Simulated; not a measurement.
## What settings do to one calculation: Sc started on a Ga site in cubic perovskite LaGaO3, 40 atoms, charge 0

unnamed code (PAW, plane waves), atoms fixed. The base input:

```yaml
crystal:
  lattice:
    - [7.729308, 0.000000, 0.000000]
    - [0.000000, 7.729308, 0.000000]
    - [0.000000, 0.000000, 7.729308]
  atoms:
    - { symbol: La, position: [0.999669, 0.000862, 0.002865] }
    - { symbol: La, position: [0.994912, 0.993772, 0.492333] }
    - { symbol: La, position: [0.998526, 0.497531, 0.002423] }
    - { symbol: La, position: [0.999631, 0.501609, 0.501134] }
    - { symbol: La, position: [0.494663, 0.999478, 0.998056] }
    - { symbol: La, position: [0.494787, 0.998720, 0.494672] }
    - { symbol: La, position: [0.499890, 0.501222, 0.995228] }
    - { symbol: La, position: [0.507257, 0.500094, 0.498613] }
    - { symbol: Sc, position: [0.243745, 0.247012, 0.249659] }
    - { symbol: Ga, position: [0.250026, 0.249403, 0.750962] }
    - { symbol: Ga, position: [0.249837, 0.747014, 0.248659] }
    - { symbol: Ga, position: [0.253055, 0.749626, 0.749274] }
    - { symbol: Ga, position: [0.748704, 0.245867, 0.248838] }
    - { symbol: Ga, position: [0.748397, 0.253891, 0.750708] }
    - { symbol: Ga, position: [0.750671, 0.750864, 0.247044] }
    - { symbol: Ga, position: [0.745326, 0.756012, 0.747847] }
    - { symbol: O, position: [0.249476, 0.250486, 0.997986] }
    - { symbol: O, position: [0.243333, 0.251203, 0.503794] }
    - { symbol: O, position: [0.248080, 0.751861, 0.002295] }
    - { symbol: O, position: [0.251911, 0.755095, 0.500474] }
    - { symbol: O, position: [0.754799, 0.252322, 0.998982] }
    - { symbol: O, position: [0.753205, 0.249865, 0.499492] }
    - { symbol: O, position: [0.748275, 0.748084, 0.003000] }
    - { symbol: O, position: [0.751234, 0.747735, 0.498328] }
    - { symbol: O, position: [0.995952, 0.244375, 0.254281] }
    - { symbol: O, position: [0.000413, 0.254023, 0.752715] }
    - { symbol: O, position: [0.000727, 0.752194, 0.248234] }
    - { symbol: O, position: [0.999629, 0.743945, 0.747143] }
    - { symbol: O, position: [0.498585, 0.250746, 0.248991] }
    - { symbol: O, position: [0.499900, 0.253083, 0.752927] }
    - { symbol: O, position: [0.501159, 0.746516, 0.253677] }
    - { symbol: O, position: [0.500601, 0.754303, 0.749478] }
    - { symbol: O, position: [0.250940, 0.001307, 0.249362] }
    - { symbol: O, position: [0.253917, 0.002648, 0.749978] }
    - { symbol: O, position: [0.253552, 0.503209, 0.246079] }
    - { symbol: O, position: [0.254704, 0.500238, 0.749481] }
    - { symbol: O, position: [0.750612, 0.997452, 0.256012] }
    - { symbol: O, position: [0.750105, 0.001270, 0.748273] }
    - { symbol: O, position: [0.749580, 0.502594, 0.248305] }
    - { symbol: O, position: [0.752124, 0.501485, 0.753020] }
  symmetry: { detect: false }
kpoints:
  mp_grid: { grid: [1, 1, 1], shift: [0.25, 0.25, 0.25] }
hamiltonian:
  xc: pbesol
scf:
  occupations: { method: fermi_dirac, width: 0.01 }
output:
  forces: true
  eigenvalues: true
  stress: true
  populations: true
  eigenstates: { kpoints: [[0.25, 0.25, 0.25]], e_range: [-6.0, 6.0], localisation: true }
```

Command:

```sh
dft run in.yaml --threads 8 --pin off --max-ram 13300MiB --runs-dir r --events-out ev --progress --plain
```

It converged in 9 iterations and 2.9 s of wall time on 8 threads of an EPYC 9R45 processor, on a host shared with other runs; peak host memory 1.1 GiB; largest force component 2.52 eV/Å, pressure 3.42 GPa. The cutoff was the default, 420 eV. The base isn't a converged reference: it has few k points, and its atoms are unrelaxed. Each run below changes the keys shown and caps the iterations.

| run | changed | ending | iterations | free energy less the base (meV per atom) | rms change of forces (eV/Å) | change of pressure (GPa) | wall time (s, shared host) |
| --- | --- | --- | --- | --- | --- | --- | --- |
| 1 | ecutwfc 120 eV, xc r2scan, max_iter 60 | converged | 10 | other zero | 1.727 | -24.45 | 1.3 CPU |
| 2 | n_extra_bands 1, max_iter 80 | converged | 9 | 0.0 | 0.000 | 0.00 | 1.7 CPU |
| 3 | max_iter 100 | converged | 9 | 0.0 | 0.000 | 0.00 | 1.4 CPU |
| 4 | xc pbe, accuracy high, max_iter 90 | converged | 10 | other zero | 0.023 | 7.32 | 1.5 CPU |
| 5 | accuracy high, initial_magnetization 1, max_iter 80 | converged | 14 | 0.0 | 0.000 | 0.00 | 7.4 CPU |
| 6 | width 2.0 eV, xc_grid 1 (2 is the default), max_iter 60 | converged | 11 | -1725.6 | 0.308 | 29.45 | 2.9 CPU |
| 7 | mixing algorithm msr1, xc pbe0, max_iter 90 | converged | 20 | other zero | 0.081 | 1.34 | 31 CPU |
| 8 | max_iter 6, dispersion rvv10 | refused | – | – | – | – | – |

«Other zero»: another functional, charge or dispersion term moves the zero of energy, so the difference says nothing of accuracy.

Runs with exact exchange count the iterations of all their loops.

Problem. Which changes leave the result alone, and which of the same physical model moves the forces most?

Solution. The forces move by under 0.002 eV/Å in runs 2, 3, 5. Run 6 (width 2.0 eV, xc_grid 1 (2 is the default), max_iter 60) moves them most among the runs with the same functional, charge and dispersion term, by 0.308 eV/Å.

Problem. Why did some runs give no result?

Solution. - run 8: inconsistent input (hamiltonian.dispersion, hamiltonian.xc): `dispersion: rvv10` has no transferable b for PBE exchange — Sabatini et al. (2013) fitted b=6.3 to rPW86, and the PBE refits of Peng & Perdew (2017) are task-dependent (b=6.6 S22 / b=10.0 layered). …
